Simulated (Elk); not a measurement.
Here is an Elk 11.2.3 (patched build) calculation.

Contents of elk.in:

```
tasks
  0
  21

xctype
  20

rgkmax
  8.0

gmaxvr
  14.0

lmaxapw
  9

lmaxo
  8

nrmtscf
  1.5

nempty
  8

epspot
  1e-06

epsengy
  1e-05

maxscl
  120

stype
  3

swidth
  0.001837466

tforce
  .true.

plot1d
  10 80
  0.0 0.0 0.0
  0.5 0.0 0.5
  0.5 0.25 0.75
  0.375 0.375 0.75
  0.0 0.0 0.0
  0.5 0.5 0.5
  0.625 0.25 0.625
  0.5 0.25 0.75
  0.5 0.5 0.5
  0.375 0.375 0.75

sppath
  './'

avec
  0.00000000000 5.10603998874 5.10603998874
  5.10603998874 0.00000000000 5.10603998874
  5.10603998874 5.10603998874 0.00000000000

atoms
  2
  'Zn.in'
  1
  0.7500000000 0.7500000000 0.7500000000   0.000 0.000 0.000
  'S.in'
  1
  0.0000000000 0.0000000000 0.0000000000   0.000 0.000 0.000

ngridk
  9 9 9
```

The input Zn.in:

```
 'Zn'                                       : spsymb
 'zinc'                                     : spname
  -30.0000                                  : spzn
   119233.3130                              : spmass
  0.365148E-06    2.1600    37.9880    500    : rminsp, rmt, rmaxsp, nrmt
  10                                        : nstsp
   1   0   1   2.00000  T                   : nsp, lsp, ksp, occsp, spcore
   2   0   1   2.00000  T
   2   1   1   2.00000  T
   2   1   2   4.00000  T
   3   0   1   2.00000  T
   3   1   1   2.00000  F
   3   1   2   4.00000  F
   3   2   2   4.00000  F
   3   2   3   6.00000  F
   4   0   1   2.00000  F
   1                                        : apword
    0.1500   0  F                           : apwe0, apwdm, apwve
   0                                        : nlx
   5                                        : nlorb
   0   2                                    : lorbl, lorbord
    0.1500   0  F                           : lorbe0, lorbdm, lorbve
    0.1500   1  F
   1   2                                    : lorbl, lorbord
    0.1500   0  F                           : lorbe0, lorbdm, lorbve
    0.1500   1  F
   2   2                                    : lorbl, lorbord
    0.1500   0  F                           : lorbe0, lorbdm, lorbve
    0.1500   1  F
   1   2                                    : lorbl, lorbord
    0.1500   0  F                           : lorbe0, lorbdm, lorbve
   -3.0221   0  T
   2   2                                    : lorbl, lorbord
    0.1500   0  F                           : lorbe0, lorbdm, lorbve
   -0.3778   0  T
```

File S.in:

```
 'S'                                        : spsymb
 'sulphur'                                  : spname
  -16.0000                                  : spzn
   58450.91931                              : spmass
  0.500000E-06    1.9800    35.5775    400    : rminsp, rmt, rmaxsp, nrmt
   7                                        : nstsp
   1   0   1   2.00000  T                   : nsp, lsp, ksp, occsp, spcore
   2   0   1   2.00000  T
   2   1   1   2.00000  T
   2   1   2   4.00000  T
   3   0   1   2.00000  F
   3   1   1   2.00000  F
   3   1   2   2.00000  F
   1                                        : apword
    0.1500   0  F                           : apwe0, apwdm, apwve
   0                                        : nlx
  4    : nlorb
   0   2                                    : lorbl, lorbord
    0.1500   0  F                           : lorbe0, lorbdm, lorbve
    0.1500   1  F
   1   2                                    : lorbl, lorbord
    0.1500   0  F                           : lorbe0, lorbdm, lorbve
    0.1500   1  F
   0   2                                    : lorbl, lorbord
    0.1500   0  F                           : lorbe0, lorbdm, lorbve
   -0.6346   0  T
   2   2
    0.3000   0  F
    0.3000   1  F
```

Potentials or basis: APW+lo.

The run is started by

```bash
$ OMP_NUM_THREADS=2 elk
```

Problem. Estimate the band gap along the path.

Solution. 2.11 eV, direct.

Problem. What does it give for the band gap on the k mesh?

Solution. 2.11 eV, direct.

Levels at the corners of the path, in eV from the valence-band top:
```
point  band 8  band 9  band 10  band 11  band 12  band 13  band 14  band 15  band 16  band 17
    Γ   -5.83   -5.83     0.00     0.00     0.00     2.11     6.37     6.37     6.37    11.62
    X   -5.75   -5.61    -4.56    -2.22    -2.22     3.41     4.07    10.97    11.94    11.94
    W   -5.87   -5.43    -4.59    -2.75    -2.71     5.69     6.02     7.85     8.20    12.43
    K   -5.79   -5.48    -4.62    -3.11    -1.81     4.13     5.95     9.36     9.73    10.64
    Γ   -5.83   -5.83     0.00     0.00     0.00     2.11     6.37     6.37     6.37    11.62
    L   -5.80   -5.63    -5.29    -0.87    -0.87     3.30     6.90     6.90     8.87    12.18
    U   -5.79   -5.48    -4.62    -3.11    -1.81     4.13     5.95     9.36     9.73    10.64
    W   -5.87   -5.43    -4.59    -2.75    -2.71     5.69     6.02     7.85     8.20    12.43
    L   -5.80   -5.63    -5.29    -0.87    -0.87     3.30     6.90     6.90     8.87    12.18
    K   -5.79   -5.48    -4.62    -3.11    -1.81     4.13     5.95     9.36     9.73    10.64
```

Caveat: some core charge leaks from the spheres.

**The experiment to reproduce.**

“Electronic, vibrational, and thermodynamic properties of ZnS (zincblende and rocksalt structure)”, 2009, arxiv:0911.5022 quotes, for a bulk crystal of ZnS at 19 K: band gap 3.85 eV (direct).

Measured gap of ZnS: 3.85 eV (direct; 19 K; quoted in “Electronic, vibrational, and thermodynamic properties of ZnS (zincblende and rocksalt structure)”, 2009, arxiv:0911.5022). This calculation gives 2.11 eV (-1.74 eV). The value is that of PBE, without temperature or zero-point motion. Semilocal functionals fall short of measured gaps as a rule.

Timing: the PBE band structure behind this (2 atoms in its input) took 41 s on 2 threads of Arm Neoverse V1. The host was shared, so the time is rough.
